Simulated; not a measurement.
Input of a run:

Contents of input.yaml:

```yaml
crystal:
  lattice:
    - [-2.1545804327, 2.1545804327, 5.0560525547]
    - [2.1545804327, -2.1545804327, 5.0560525547]
    - [2.1545804327, 2.1545804327, -5.0560525547]
  atoms:
    - { symbol: Pd, position: [0.25, 0.75, 0.5] }
    - { symbol: Pd, position: [0.75, 0.25, 0.5] }
    - { symbol: Ge, position: [0.6237858, 0.6237858, 0.0] }
    - { symbol: Ge, position: [0.3762142, 0.3762142, 0.0] }
    - { symbol: Ca, position: [0.0, 0.0, 0.0] }
hamiltonian:
  xc: pbesol
  pseudopotentials: { kind: paw }
kpoints:
  mp_grid: { grid: [9, 9, 9] }
scf:
  occupations: { method: fermi_dirac, width: 0.05 }
output:
  forces: true
  stress: true
  eigenvalues: true
relax:
  f_tol: 0.01
  max_steps: 40
  cell: { stress_tol: 0.05, p_target: 10.0 }
```

Potentials or basis: built-in PAW.

The run is started by

```sh
$ dft run input.yaml --threads 2 --pin off --max-ram 5632MiB --backend cpu --events-out ev --progress --plain --runs-dir out
```

(1) Predict the space group after relaxing (to 0.05 Å).

(2) What does it give for the relaxed volume?

Answers

(1) I4/mmm (No. 139).

(2) 16.89 Å³/atom.

Caveat: the PAW data sets come from PBE, with cores solved anew for the run's functional, which leaves a small shift of forces and pressure.
